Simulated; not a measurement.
## A series in volume scale on SbAs

Results calculated with an electronic-structure code, not measured. Periodic Kohn-Sham DFT of a crystal at fixed atoms, scaled to volume_scale times the given cell; pressure positive in compression, energy less spherical unpolarised free atoms, largest_vzz the field gradient of largest size among the nuclei.

The cell before it is scaled or strained (space group R-3m, No. 166):
```
SbAs
1.0
      2.0127     1.1621     3.6123
     -2.0127     1.1621     3.6123
      0.0000    -2.3241     3.6123
Sb As
1 1
Direct
  0.50000 0.50000 0.50000
  0.00000 0.00000 0.00000
```

Settings of every row: method all-electron LAPW; functional PBE; relativity scalar; k mesh 10x10x10; filling fermi-dirac; smearing width 0.05 eV; basis error target 0.5 meV/atom; nucleus gaussian.

Atom start moment: 0 on all atoms.

Limits: no spin-orbit coupling on heavy atoms.

```csv
row,volume scale,V (Å³/atom),energy less free atoms (eV/atom),pressure (GPa)
1,0.9405,23.838,-4.3161,3.224
2,0.98,24.839,?,?
3,1,25.347,-4.325,-1.094
4,1.02,25.853,-4.3196,-2.252
5,1.06,26.867,-4.2989,-4.223
```

Question: what energy less free atoms and pressure should row 2 give?

Worked fit of energy less free atoms. Take u = (V_r/V)^(2/3) − 1 with V_r = 25.6 Å³ an atom, which is twice the finite (Eulerian) strain; such expansions in the strain, on which the Birch-Murnaghan equation of state is built, carry the rest volume and the bulk modulus. The shown rows have u = 0.04869, 0.00664, -0.00653, -0.03169. Least squares give energy less free atoms = −4.32276 − 0.4025 × u + 11.074 × u² eV/atom; a straight line predicts inner rows, each left out in turn, worse (root mean square 0.011 against 0.00012 eV/atom). The rows lie off it by 0.0000, -0.0001, 0.0001, 0.0000. Its lowest point lies at u = 0.0182, or V = 24.92 Å³ an atom, and the curvature there gives the bulk modulus at fixed shape and fractions, B = (4/9)(1 + u)² E″(u)/V = 65.6 GPa. Letting shape and atoms relax would as a rule lower it, by much in layered, chain or molecular crystals. The withheld row has u = 0.02032, so the fit gives −4.32276 − 0.4025 × (0.02032) + 11.074 × (0.02032)² = -4.3264 eV/atom.

The calculation gave -4.3264 eV/atom. The fit meets it to the printed digit.

Worked fit of pressure. Take u = (V_r/V)^(2/3) − 1 with V_r = 25.6 Å³ an atom, which is twice the finite (Eulerian) strain; such expansions in the strain, on which the Birch-Murnaghan equation of state is built, carry the rest volume and the bulk modulus. The shown rows have u = 0.04869, 0.00664, -0.00653, -0.03169. Least squares give pressure = −1.6893 + 88.203 × u + 260.88 × u² GPa; a straight line predicts inner rows, each left out in turn, worse (root mean square 0.26 against 0.0042 GPa). The rows lie off it by 0.000, -0.002, 0.002, -0.001. The pressure vanishes at u = 0.0182, or V = 24.92 Å³ an atom, and there the bulk modulus at fixed shape and fractions is B = −V dP/dV = (2/3)(1 + u) dP/du = 66.3 GPa. Letting shape and atoms relax would as a rule lower it, by much in layered, chain or molecular crystals. The withheld row has u = 0.02032, so the fit gives −1.6893 + 88.203 × (0.02032) + 260.88 × (0.02032)² = 0.211 GPa.

The calculation gave 0.198 GPa. The fit lies 0.013 GPa (6.6 % of the value, 0.17 % of the column's range) above it; its largest miss of a shown row is 0.002 GPa.

Cost: 5 timed runs behind this (inputs of 2 atoms) took 48 to 70 s of wall time each (median 60 s), on one thread (processor not recorded). The program was a development build.
